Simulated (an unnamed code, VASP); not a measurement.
## One calculation of SnSe, two programs

File INCAR:

```
SYSTEM = SnSe
PREC = Accurate ; ENCUT = 520
EDIFF = 1E-6 ; ISMEAR = 0
SIGMA = 0.1 ; LREAL = .False.
LASPH = .True. ; NELM = 100
ALGO = Fast ; ISIF = 2
LWAVE = .False. ; LCHARG = .True.
GGA = PS ; LELF = .True.
LVHAR = .True. ; NBANDS = 17
```

The input KPOINTS:

```
regular mesh
0
Gamma
  6 6 6
  0 0 0
```

POSCAR

```
SnSe
1.0
    0.0000000000      2.9362734139      2.9362734139
    2.9362734139      0.0000000000      2.9362734139
    2.9362734139      2.9362734139      0.0000000000
Sn Se
1 1
Direct
    0.5000000000      0.5000000000      0.5000000000
    0.0000000000      0.0000000000      0.0000000000
```

Input for the unnamed code:

```yaml
crystal:
  lattice:
    - [0.0, 2.9362734139, 2.9362734139]
    - [2.9362734139, 0.0, 2.9362734139]
    - [2.9362734139, 2.9362734139, 0.0]
  atoms:
    - { symbol: Sn, position: [0.5, 0.5, 0.5] }
    - { symbol: Se, position: [0.0, 0.0, 0.0] }
basis:
  ecutwfc: 420
kpoints:
  mp_grid: { grid: [6, 6, 6] }
hamiltonian:
  xc: pbesol
scf:
  occupations: { method: gaussian, width: 0.1 }
output:
  forces: true
  stress: true
  eigenvalues: true
```

Alike in both runs: task single point; functional PBEsol; k mesh 6 × 6 × 6; occupations gaussian, width 0.1 eV; no spin polarisation.

```csv
,VASP,unnamed code
version,VASP 6.6.1,unnamed code
potentials or method,"VASP PAW PBE potentials, release 64 (Sn_d, Se)","scalar-relativistic, plane waves, PAW"
plane-wave cutoff (eV),520,420
valence electrons in the cell,20,30
```

```tsv
	VASP	unnamed code	unnamed code less VASP
gap on the k mesh at the Fermi level (eV)	0.99	0.99	-0.003
least direct gap on the mesh (eV)	0.99	0.99	-0.003
pressure (GPa)	1.9	1.9	-0.05
```

With one functional, cell and mesh, what is left measures potentials, basis and numerics. The two sets of potentials don't hold the same shells in valence.

Caveats: the PAW data sets were made with another functional, which shifts forces and pressure a little (VASP); spin-orbit coupling is left out, which moves the levels of the heavy elements. A k mesh can miss the band edges.

Run times:

|  | unnamed code | VASP |
| --- | --- | --- |
| wall time | 1.4 s | not given |
| run on | 1 thread | 1 core |
| processor | not recorded | Intel Xeon 6975P-C (Granite Rapids) |
| launch command | `dft run input.yaml --threads 1 --pin off --max-ram 1331MiB --backend cpu --events-out ev --progress --plain --runs-dir out` | `mpirun -np 1 vasp_std > vasp.out` |

Each run was timed once on a host shared with other jobs, which can slow it. A run may also have computed things that aren't shown. The unnamed code was a development build. These times show the scale of the cost.
